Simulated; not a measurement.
A sound run on YHg (Pm-3m), no spin polarisation (DFT, LDA, PAW with the program's default frozen-core files, scalar-relativistic):

```yaml
crystal:
  lattice:
    - [3.68, 0.0, 0.0]
    - [0.0, 3.68, 0.0]
    - [0.0, 0.0, 3.68]
  atoms:
    - { symbol: "Y", position: [0.5, 0.5, 0.5] }
    - { symbol: Hg, position: [0.0, 0.0, 0.0] }
kpoints:
  mp_grid: { grid: [9, 9, 9] }
scf:
  occupations: { method: fermi_dirac, width: 0.08 }
  lower_state_search: "off"
hamiltonian:
  xc: lda
  pseudopotentials: { kind: paw }
output:
  forces: true
  stress: true
  eigenvalues: true
  populations: true
  dos: { projected: true, de: 0.1, e_range: [-8, 5] }
  write_density: true
  write_potential: true
  elf: true
  volumetric_format: npy
```

It converged in 6 iterations. The run has no spin polarisation. Pressure -3.35 GPa.

The input is then changed, output keys apart:

```diff
+  eigensolver: { kind: davidson }
-  xc: lda
+  xc: r2scan
```

What does the program do with it?

The calculation finished and met its thresholds. Free energy -17688.7576 eV against -17269.2879 eV (not comparable, since the functional, the files or the filling changed), cell moment 0.00 μB, pressure 1.54 GPa.
```
Engine: dft
Pseudopotentials: kind: paw
Pseudopotential: Y, paw, valence charge 11, recommended cutoff 500 eV (meta_gga), Y.paw
Pseudopotential: Hg, paw, valence charge 20, recommended cutoff 500 eV (meta_gga), Hg.paw
Functional definition: r2SCAN
  parameter k0 = 0.174
  parameter k1 = 0.065
  parameter a1 = 4.9479
  exchange = r2scan_x(k0 = k0, k1 = k1, a1 = a1)
  correlation = r2scan_c
Crystal: 2 atoms, lattice volume = 49.836 Å³
Basis set: ecut = 500 eV, 1309 PW (Γ), exchange–correlation on 108×108×108 points (64 copies of the dense FFT grid, shifted against one another)
Bands: 20, of which v1, the nominal top of the filled ones, is band 16 counted from 1 (15 counted from 0)
Symmetry: 48 space group operations
Space group: Pm-3m (ITA 221), of the structure as read, at distance tolerance 3.7e-5 Å
k-points: 35 of 729
Non-local potential: Y, projectors of the file, l = 0: 3, l = 1: 2, l = 2: 2, l = 3: 1
Non-local potential: Hg, projectors of the file, l = 0: 3, l = 1: 2, l = 2: 2, l = 3: 1
PAW form: soft (Blöchl's): semilocal exchange-correlation on the pseudo side does not see the compensation charge
PAW frozen core: Y, regenerated for the run's functional (the file was generated under x = pbe(κ = 0.804, μ = 0.2195149727645171), c = pbe(β = 0.06672455060314922))
PAW frozen core: Hg, regenerated for the run's functional (the file was generated under x = pbe(κ = 0.804, μ = 0.2195149727645171), c = pbe(β = 0.06672455060314922))
PAW one-centre angular grid: Y, 590 points (default); XC on 160 Gauss nodes
PAW one-centre angular grid: Hg, 590 points (default); XC on 160 Gauss nodes
[...]
  E_core_change = -0.302881  (= ΣΔE_core)
  E_smearing   = -0.029261  (= −TS)
  E_closure    = 0.000000  (closes the sum)
  Σ components = -17688.757628   (vs F -17688.757628, Δ=0.00e0)
--- Forces (eV/Å), atoms counted from 1 ---
  atom   1  Y      0.00000000     0.00000000    -0.00000000
  atom   2  Hg     0.00000000     0.00000000     0.00000000
  max |Σ_I F_I| component: 2.52e-29 eV/Å
--- Stress (GPa, compression-positive) ---
        1.535956       0.000000       0.000000
        0.000000       1.535956      -0.000000
        0.000000      -0.000000       1.535956
  P = ⅓ Tr σ = 1.5360 GPa (15.360 kbar)
--- Band table (eV; the first three rows and the last of 35) ---
  k-point 0: bands = ["-103.9913", "-51.7681", "-51.7681", "-51.7681", "-30.8742", "-10.0903", "-10.0903", "-10.0903", "5.5079", "5.7299", "5.7299", "6.3615", "6.3615", "6.3615", "14.3857", "14.3857", "18.0296", "18.0296", "18.0296", "18.5464"]
  k-point 1: bands = ["-103.9913", "-51.7684", "-51.7680", "-51.7680", "-30.8722", "-10.1221", "-10.0882", "-10.0882", "5.6737", "5.7482", "5.8136", "6.3463", "6.3463", "6.3688", "14.2753", "14.3586", "17.0837", "17.0837", "17.8694", "17.9985"]
  k-point 2: bands = ["-103.9912", "-51.7694", "-51.7680", "-51.7680", "-30.8671", "-10.2016", "-10.0828", "-10.0828", "5.7951", "5.8703", "6.3084", "6.3084", "6.3262", "6.3874", "13.5184", "14.2882", "16.1477", "16.1477", "17.4015", "17.9200"]
  k-point 34: bands = ["-103.9911", "-51.7707", "-51.7707", "-51.7707", "-30.8270", "-10.2768", "-10.2768", "-10.2766", "5.9857", "6.0139", "6.0139", "6.7602", "6.7602", "10.7244", "11.9454", "11.9454", "13.2473", "18.4009", "18.4009", "19.0311"]
--- Löwdin populations: 2 sites ---
  site symbol       q [e]
     0      Y     11.3141
     1     Hg     19.0984
  spilling = 0.018953 (of n_electrons = 31.000000)
```

Time and hardware: of two timed runs behind this (inputs of 2 atoms), the shorter needed 1.5 s of wall time and the longer 2.1 s, on one thread of AMD EPYC 9R45 (Zen 5). Launch command: `dft run input.yaml --threads 1 --pin off --max-ram 3072MiB --backend cpu --events-out ev --progress --plain --runs-dir out`. The hosts were shared with other jobs. The program was a development build.
